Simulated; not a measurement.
Runs of the program on Mn. Symmetry: P6_3/mmc, No. 194, hexagonal system. Conventional cell: a = 2.484 Å, b = 2.484 Å, c = 4.026 Å, α = 90.00°, β = 90.00°, γ = 120.00°. Around Mn (site symmetry -6m2) lie 12 Mn at 2.47 to 2.48 Å. This isn't the form of Mn at room conditions, which is a 58-atom cubic cell.

```tsv
spin	fixed moment (μB)	pressure (GPa)
collinear, ferromagnetic start	4.0	(a)
collinear, ferromagnetic start	6.0	58.6
collinear, ferromagnetic start	8.0	103.1
collinear, ferromagnetic start	9.6	157.2
collinear, ferromagnetic start	2.0	5.9
```

Alike in all rows: task single point; level PBE; potentials or basis all-electron LAPW, scalar-relativistic; cell as given; k mesh 12 × 12 × 7; cutoff (eV) 307; smearing fermi-dirac 0.05 eV; basis error allowed 0.001 eV/atom.

**Question.** Estimate the missing entries.

**Answer.** (a) 26.7.

Caveats: the total moment is fixed, so each spin has its own Fermi level; the pressure on the cell as given is tens of GPa (some runs).

Time and hardware: 5 timed runs behind this (PBE single point; inputs of 2 atoms) took 16 to 17 s of wall time each (median 16 s), on 2 threads of Arm Neoverse V1. The hosts were shared, so the times are rough. The program was a development build.
